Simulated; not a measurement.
# ScAs: what changed settings do

All trials start from this input:

```yaml
crystal:
  lattice:
    - [0.0, 2.7411273886, 2.7411273886]
    - [2.7411273886, 0.0, 2.7411273886]
    - [2.7411273886, 2.7411273886, 0.0]
  atoms:
    - { symbol: Sc, position: [0.0, 0.0, 0.0] }
    - { symbol: As, position: [0.5, 0.5, 0.5] }
basis:
  ecutwfc: 420
kpoints:
  mp_grid: { grid: [8, 8, 8] }
hamiltonian:
  xc: pbe
scf:
  occupations: { method: gaussian, width: 0.1 }
output:
  forces: true
  stress: true
  eigenvalues: true
```

Command:

```bash
dft run input.yaml --threads 1 --pin off --max-ram 1331MiB --backend cpu --events-out ev --progress --plain --runs-dir out
```

The run converges in 6 SCF iterations on 29 irreducible k-points: pressure 0.10 GPa, no gap.

These settings were drawn at random to show what each does; none of the numbers is a converged property of the crystal. Each trial's input is given as a difference from the reference's; energies are extrapolated to zero smearing where there is one, and pressure is positive in compression. Charged cells sit in a uniform background, and their pressures hang on that convention.

Question: Trial 1:

```diff
+total_charge: -1
 hamiltonian:
-  xc: pbe
+  xc: pbesol
```

What happens?

Answer: The run converges in 8 SCF iterations on 29 irreducible k-points: pressure -20.15 GPa (with the neutralising background of the charged cell), no gap.

Question: Trial 2:

```diff
 basis:
-  ecutwfc: 420
+  ecutwfc: 470
+  ecutrho_ratio: 4
 scf:
+  mixing: { algorithm: anderson, ndim: 4 }
+  max_iter: 60
```

How does this run end?

Answer: The run converges in 6 SCF iterations on 29 irreducible k-points: energy 0.41 meV per atom below the reference, pressure 0.10 GPa, no gap.

Question: Trial 3:

```diff
 kpoints:
-  mp_grid: { grid: [8, 8, 8] }
+  mp_grid: { kspacing: 1.1 }
 hamiltonian:
-  xc: pbe
+  xc: revpbe
 scf:
-  occupations: { method: gaussian, width: 0.1 }
+  occupations: { method: cold, width: 0.075 }
 output:
+  polarization: {}
```

How does this run end?

Answer: The program refuses the input:

```text
Error: output.polarization with scf.occupations: <smearing|tetrahedron|explicit> — the Berry phase is that of a manifold of filled bands, the same in number at every k-point — a smearing, tetrahedron or explicit fill defines no such manifold; use scf.occupations.method: fixed on an insulating deck
```

Next try, with these keys changed back:

```diff
 scf:
-  occupations: { method: cold, width: 0.075 }
+  occupations: { method: gaussian, width: 0.1 }
```

The message stays the same; the change is kept.

Next try, with these keys changed back:

```diff
 kpoints:
-  mp_grid: { kspacing: 1.1 }
+  mp_grid: { grid: [8, 8, 8] }
```

The message stays the same; the change is kept.

Next try, with these keys changed back:

```diff
 output:
-  polarization: {}
```

The run converges in 6 SCF iterations on 29 irreducible k-points: pressure 1.86 GPa, no gap.

Question: Trial 4 (volume scaled):

```diff
 crystal:
   lattice:
-    - [0.0, 2.7411273886, 2.7411273886]
-    - [2.7411273886, 0.0, 2.7411273886]
-    - [2.7411273886, 2.7411273886, 0.0]
+    - [0.0, 2.624786947, 2.624786947]
+    - [2.624786947, 0.0, 2.624786947]
+    - [2.624786947, 2.624786947, 0.0]
   atoms:
-    - { symbol: Sc, position: [0.0, 0.0, 0.0] }
+    - { symbol: Sc, position: [0.0, 0.0, 0.0], spin: 0.5 }
 basis:
-  ecutwfc: 420
+  ecutwfc: "20 Ha"
 kpoints:
-  mp_grid: { grid: [8, 8, 8] }
+  mp_grid: { grid: [5, 1, 8], shift: [0.5, 0.5, 0.5] }
 scf:
+  lower_state_search: "off"
+  max_iter: 96
 output:
+  populations: true
+magnetization:
+  spin_polarized: true
+  initial_magnetization: 2.0
+  spin_locking: { lock_magnetization: hard }
```

What happens?

Answer: The run converges in 9 SCF iterations on 20 irreducible k-points: energy 1.02 eV per atom above the reference, pressure 19.95 GPa, no gap, cell moment 2.00 μB. It warns that the SCF threshold is loose for the stress; that the mesh lowers the symmetry.

Question: Trial 5:

```diff
 basis:
-  ecutwfc: 420
+  ecutwfc: 630
 hamiltonian:
-  xc: pbe
+  xc: pw92
```

What happens?

Answer: The run converges in 6 SCF iterations on 29 irreducible k-points: pressure -6.07 GPa, no gap.

Question: Trial 6:

```diff
 scf:
-  occupations: { method: gaussian, width: 0.1 }
+  occupations: { method: methfessel_paxton, width: "0.02 Ry" }
```

What happens?

Answer: The run converges in 4 SCF iterations on 29 irreducible k-points: energy 0.06 meV per atom below the reference, pressure 0.09 GPa, no gap.

Question: Trial 7:

```diff
 kpoints:
-  mp_grid: { grid: [8, 8, 8] }
+  mp_grid: { grid: [2, 2, 2], shift: [0.5, 0.5, 0] }
 scf:
-  occupations: { method: gaussian, width: 0.1 }
+  occupations: { method: gaussian, width: "0.01 Ry" }
+magnetization:
+  spin_polarized: true
```

What does the program give?

Answer: The run converges in 10 SCF iterations on 3 irreducible k-points: energy 40.9 meV per atom below the reference, pressure 0.52 GPa, gap on the sampled k-points 0.73 eV (the reference is a metal, so it comes from the sampling or the changed settings), cell moment 0.00 μB. It warns that no starting moments were given; that the mesh lowers the symmetry.

Question: Trial 8 (volume scaled):

```diff
 crystal:
   lattice:
-    - [0.0, 2.7411273886, 2.7411273886]
-    - [2.7411273886, 0.0, 2.7411273886]
-    - [2.7411273886, 2.7411273886, 0.0]
+    - [0.0, 3.0591503291, 3.0591503291]
+    - [3.0591503291, 0.0, 3.0591503291]
+    - [3.0591503291, 3.0591503291, 0.0]
 scf:
+  mixing: { preconditioner: none }
+  initial_density: { chi_scale: 0, normalization: atom }
+  max_iter: 54
```

How does this run end?

Answer: The run converges in 10 SCF iterations on 29 irreducible k-points: energy 475 meV per atom above the reference, pressure -14.36 GPa, no gap.

Question: Trial 9 (left-handed cell):

```diff
 crystal:
   lattice:
-    - [0.0, 2.7411273886, 2.7411273886]
-    - [2.7411273886, 0.0, 2.7411273886]
-    - [2.7411273886, 2.7411273886, 0.0]
+    - [2.7411273886, 0.0, 2.7411273886]
+    - [0.0, 2.7411273886, 2.7411273886]
+    - [2.7411273886, 2.7411273886, 0.0]
 kpoints:
+  band_path: { path: [VBM, CBM], npoints: 5 }
 scf:
-  occupations: { method: gaussian, width: 0.1 }
+  occupations: { method: tetrahedron_uncorrected }
+  max_iter: 90
```

What does the program give?

Answer: The run converges in 6 SCF iterations on 29 irreducible k-points: energy 8.06 meV per atom above the reference, pressure 0.28 GPa, no gap. It warns that the printed bands weren't solved further after the SCF.

Question: Trial 10:

```diff
 basis:
-  ecutwfc: 420
+  ecutwfc: 380
 kpoints:
-  mp_grid: { grid: [8, 8, 8] }
+  mp_grid: { grid: [4, 4, 4] }
 scf:
-  occupations: { method: gaussian, width: 0.1 }
+  occupations: { method: methfessel_paxton, width: 0.22 }
```

How does this run end?

Answer: The run converges in 5 SCF iterations on 8 irreducible k-points: energy 15.7 meV per atom above the reference, pressure 0.30 GPa, no gap. It warns that the cutoff lies under the recommended one, 420 eV for these potentials.

Question: Trial 11:

```diff
 basis:
-  ecutwfc: 420
+  ecutwfc: "31 Ry"
 scf:
+  convergence: { dr2_threshold: "1e-5 eV" }
```

What happens?

Answer: The run converges in 6 SCF iterations on 29 irreducible k-points: energy 0.01 meV per atom below the reference, pressure 0.10 GPa, no gap. It warns that the SCF threshold is loose for the forces; that the SCF threshold is loose for the stress.

Question: Trial 12:

```diff
+total_charge: 0.25
 scf:
-  occupations: { method: gaussian, width: 0.1 }
+  occupations: { method: fermi_dirac, width: "300 K" }
```

How does this run end?

Answer: The run converges in 7 SCF iterations on 29 irreducible k-points: pressure 4.62 GPa (with the neutralising background of the charged cell), no gap.

Time and hardware: 13 of the runs behind this (inputs of 2 atoms) took 1.3 to 5.9 s of wall time each (median 3.2 s), on one thread (processor not recorded). Among them: revPBE single point, 2.9 s; PBE single point (10 runs), 1.3 to 5.9 s each; PBEsol single point, 4.5 s. This isn't a like-for-like benchmark. The program was a development build.
